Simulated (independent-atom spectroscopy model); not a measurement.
**NaAuF₄: ion backscattering**

Material: NaAuF₄, density 5.896 g/cm³ (from a cell in the Crystallography Open Database). Simulated ion backscattering from a thin film (Rutherford cross sections with L'Ecuyer screening, mean atomic weights, no energy loss or resonances); ideal resolution, and atoms about as light as the ion give no peak.

Conditions: 1.5 MeV ⁴He ions, scattering angle 170°.

```csv
energy (keV),assignment,relative intensity,kinematic factor,cross section (b/sr)
642,F,4.9,0.4278,0.173
746,Na,1.9,0.4974,0.266
1384,Au,100.0,0.9225,14.3
```

Question: How do the shares of the listed intensity compare with the atomic fractions?

Answer: Au: 93.7 % of the intensity, 16.7 % of the atoms; F: 4.5 % of the intensity, 66.7 % of the atoms; Na: 1.7 % of the intensity, 16.7 % of the atoms. The Rutherford cross section grows roughly as Z².
